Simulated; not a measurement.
## CoO at several levels of theory

One geometry, relaxed with PBE, and single points on it; plane waves with PAW potentials, scalar-relativistic unless the row names spin-orbit coupling. Collinear spin, ending at 0.0 μB a primitive cell. +U rows take U_eff Co 3.32 eV on the d shells. Meshes are on the primitive cell of 4 atoms. Gaps are the least over mesh and band path; pressure is positive in compression. Smearing is Gaussian, 0.01 eV.

```
Co O
1.0
     3.16739    0.00000    0.00000
    -1.58369    2.74304    0.00000
     0.00000    0.00000    5.28850
Co O
2 2
Cartesian
  0.0000 0.0000 0.0377
  0.0000 1.8287 2.6820
  0.0000 0.0000 1.9455
  0.0000 1.8287 4.5897
```

| level | cutoff (eV) | k mesh | gap (eV) | pressure (GPa) | largest moment (μB) | rough cost with bands (core-min) |
| --- | --- | --- | --- | --- | --- | --- |
| PBE | 420 | 12×12×8 | 0.15 | 0.0 | 2.11 | 1.5 |

Task: What do r2SCAN, PBE+U, LDA give on the same cell?

Result:
```
 level cutoff (eV) k mesh gap (eV) pressure (GPa) largest moment (μB) rough cost with bands (core-min)
r2SCAN          500  12×12×8      0.73             1.2                 2.31                               2.7
 PBE+U          420  12×12×8      1.13            10.7                 2.35                               2.7
   LDA          420  12×12×8         0           -17.5                 1.97                               1.8
```

The state reached may not be the lowest one. The smearing is narrow for a metal on this mesh.

This wurtzite form isn't the usual stable structure of the compound.

Hardware used for the timed runs behind this: one thread of Intel Xeon 6975P-C (Granite Rapids). The hosts were shared with other jobs. The program was a development build.
